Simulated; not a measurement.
**One structure, 3 elements: NiSb, SbPd, SbPt**

Plane-wave DFT with scalar-relativistic PAW potentials, cutoff 500 eV, Γ-centred meshes chosen by cell and gap, Gaussian smearing with energies taken to zero width. Every cell was relaxed (cell and atoms) in a run of its own, within the symmetry of its start. Functional: r2SCAN.

All members share space group P6_3/mmc and the same sites; only the element on one set of sites changes (Ni, Pd, Pt). Members needn't be the stable form of their composition. Energies over the elements, where given, are against the elements' standard states in the same functional (H₂, N₂, O₂ and halogens uncorrected, Hg as a solid). The first member:

Space group P6_3/mmc (No. 194). a = 3.931 Å, b = 3.931 Å, c = 5.121 Å, α = 90.00°, β = 90.00°, γ = 120.00°
```json
{"atom": "Sb", "site": "2c", "symmetry": "-6m2", "x": "0.3333", "y": "0.6667", "z": "0.2500"}
{"atom": "Ni", "site": "2a", "symmetry": "-3m.", "x": "0.0000", "y": "0.0000", "z": "0.0000"}
```

| compound | V (Å³/atom) | a (Å) | c (Å) | energy over elements (eV/atom) |
| --- | --- | --- | --- | --- |
| NiSb | 17.13 | 3.931 | 5.121 | -0.255 |
| SbPt | 20.89 | 4.181 | 5.519 | -0.428 |

**Question.** Predict the member with Pd.

**Answer.** V (Å³/atom) 20.62, a (Å) 4.110, c (Å) 5.638, energy over elements (eV/atom) -0.430. Interpolating linearly in period between Ni and Pt would give 19.01 Å³/atom (7.8 % too small), with -0.341 eV/atom over the elements. Over the whole series the volume grows at each step down the group; all are metallic on the mesh; binding against the elements is strongest for Pd, level with Pt within the noise of separate runs. Pt is hardly larger than Pd here (20.89 against 20.62 Å³/atom), as one expects from the lanthanide contraction and relativistic shrinking of 6s.

Spin-orbit coupling is left out, which matters for the bands of heavy elements. Spin polarisation was left out, and a magnetic state may lie lower.

Timing: 7 timed runs behind this took 7.5 s to 3.8 min of wall time each (median 40 s), on one thread of Arm Neoverse V1 or Arm Neoverse V2 (where recorded). Launch command of the longest: `dft run input.yaml --threads 1 --pin off --max-ram 2560MiB --backend cpu --events-out ev --progress --plain --runs-dir out`. Some hosts were shared, and the program was a development build.
